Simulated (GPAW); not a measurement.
Here is a GPAW 26.7.0 calculation.

run.py

```python
from ase.eos import EquationOfState
from ase.io import Trajectory, read
from ase.units import GPa
from gpaw import GPAW, PW

atoms = read('POSCAR')

traj = Trajectory('eos.traj', 'w')
volumes, energies = [], []
for x in [0.94, 0.96, 0.98, 1.0, 1.02, 1.04, 1.06]:
    a = atoms.copy()
    a.set_cell(atoms.cell * x**(1 / 3), scale_atoms=True)
    calc = GPAW(mode=PW(600),
                xc={'name': 'optPBE-vdW', 'backend': 'libvdwxc'},
                kpts={'size': (9, 9, 9), 'gamma': True},
                occupations={'name': 'fermi-dirac', 'width': 0.05},
                nbands=17,
                convergence={'density': 1e-05, 'energy': 1e-05},
                maxiter=150,
                txt=f'eos-{x:.2f}.txt')
    a.calc = calc
    energies.append(a.get_potential_energy(force_consistent=True))
    volumes.append(a.get_volume())
    calc.write(f'eos-{x:.2f}.gpw')
    traj.write(a)
    print(f'{x:.2f} {volumes[-1]:10.4f} A^3 {energies[-1]:14.6f} eV', flush=True)

v0, e0, B = EquationOfState(volumes, energies, eos='birchmurnaghan').fit()
print(f'V0 = {v0:.4f} A^3, E0 = {e0:.6f} eV, B0 = {B / GPa:.2f} GPa')
```

POSCAR

```
Pd
1.0
    0.0000000000      1.9465000000      1.9465000000
    1.9465000000      0.0000000000      1.9465000000
    1.9465000000      1.9465000000      0.0000000000
Pd
1
Direct
    0.0000000000      0.0000000000      0.0000000000
```

Potentials or basis: GPAW PAW data sets (gpaw-data 1.2.1), pw.

Run with:

```console
$ OMP_NUM_THREADS=1 python run.py
```

Question: Estimate the equilibrium volume.

Answer: 16.02 Å³/atom (rough: see the caveat).

Question: Predict the bulk modulus.

Answer: 146 GPa (rough).

Energy against volume, from the lowest point:
```
volume (Å³/atom)  energy (meV/atom)
          13.865             176.72
          14.160             124.46
          14.455              82.78
          14.750              50.51
          15.045              26.57
          15.340              10.01
          15.635               0.00
```

Caveat: the minimum lies near or beyond the end of the volumes run; the PAW data sets were made with another functional, which shifts forces and pressure a little.

Time and hardware: the optPBE-vdW equation of state behind this needed 30 s on one thread of Arm Neoverse V2. The host was shared with other jobs, which can slow a run.
